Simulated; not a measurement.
Theory: DFT PBE, scalar-relativistic, plane waves, PAW. All cells share a 420 eV cutoff and Γ-centred k meshes spaced at most about 0.3 Å⁻¹ (2π included). No spin polarisation.

All energies are static (0 K, no zero-point motion).

Question: Which of these relaxed structures of GeBr₂ is the lowest in energy?
A.

```xyz
3
Lattice="4.1193 0.0000 0.0000 0.0000 4.1193 0.0000 0.0000 0.0000 5.3629" Properties=species:S:1:pos:R:3 pbc="T T T"
Ge    2.0596    2.0596    2.6815
Br    0.0000    0.0000    2.6815
Br    2.0596    2.0596    0.0000
```

B.

```xyz
3
Lattice="0.0000 3.5000 3.5000 3.5000 0.0000 3.5000 3.5000 3.5000 0.0000" Properties=species:S:1:pos:R:3 pbc="T T T"
Ge    0.0000    0.0000    0.0000
Br    1.7500    1.7500    1.7500
Br    5.2501    5.2501    5.2501
```

C.

```xyz
6
Lattice="4.0850 0.0000 0.0000 0.0000 6.9202 0.0000 -0.0070 0.0000 7.1342" Properties=species:S:1:pos:R:3 pbc="T T T"
Ge    3.0647    6.6736    5.1272
Ge    1.0133    3.2135    2.0070
Br    3.0635    5.2662    3.0067
Br    3.0612    1.9050    0.8044
Br    1.0145    1.8062    4.1275
Br    1.0168    5.3651    6.3298
```

Answer: C. The next of these, A, lies 103 meV/atom higher. Forms: C P2_1; A P4/mmm; B fluorite type, Fm-3m. Counting Br atoms around Ge (those within 1.25 times the shortest such distance or 1.15 times the sum of covalent radii; a plus sign parts nearer from farther groups; the shortest distance is added where it is long for a bond): C has Ge 3+2; A has Ge 6; B has Ge 8 from 3.0 Å. Origin: A and B, invented; C, invented, then shaken at random and relaxed again. The lowest form computed isn't among them: it has space group P2_1/c (No. 14), 35.9 Å³/atom, is reached from a cell as deposited in COD and lies 34 meV/atom below the best shown.

No dispersion correction is applied, so the spacing and binding between layers, chains or molecules are poorly described (P2_1), and this can change margins and order among such cells. Cells relaxed within their symmetry can be saddle points. Some types were kept out of the candidates beforehand, so the set may lack a known form.
